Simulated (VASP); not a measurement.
Crystal: LaBi.

```
La Bi
1.0
     0.00000    3.28250    3.28250
     3.28250    0.00000    3.28250
     3.28250    3.28250    0.00000
La Bi
1 1
Cartesian
  0.0000 0.0000 0.0000
  3.2825 3.2825 3.2825
```

| Property | Result |
| --- | --- |
| Program | VASP 6.6.1 |
| Task | relaxation of cell and atoms |
| Functional | r2SCAN |
| Potentials or basis | VASP PAW PBE potentials, release 64 (La, Bi_d) |
| Cutoff | 600 eV |
| k mesh | 10 × 10 × 10 |
| Occupations | methfessel-paxton, width 0.1 eV |
| Spin | no spin polarisation |

At the start: pressure 2.4 GPa; volume 35.37 Å³/atom.

Where does the relaxation end?

Over 3 steps the energy falls by 10.6 meV/atom and the volume is 36.89 Å³/atom (+4.3 %); space group Fm-3m (No. 225, to 0.05 Å).

The path:
```tsv
step	energy change (eV)	largest force (eV/Å)	pressure (GPa)	volume (Å³)
1	0.0000	0.0000	2.36	70.74
2	-0.0089	0.0000	-1.65	76.21
3	-0.0213	0.0000	0.00	73.77
```

Final structure:
```
CELL_PARAMETERS angstrom
0.00000 3.32881 3.32881
3.32881 0.00000 3.32881
3.32881 3.32881 0.00000
ATOMIC_POSITIONS crystal
La 0.00000 0.00000 0.00000
Bi 0.50000 0.50000 0.50000
```

Caveat: the PAW data sets were made with another functional, which shifts forces and pressure a little.

Timing: the r2SCAN cell relaxation behind this (2 atoms in its input) took 16 min of wall time on one MPI rank of Intel Xeon Platinum 8488C (Sapphire Rapids). The command was `mpirun -np 1 vasp_std > vasp.out`. The host was shared, so the time is rough.
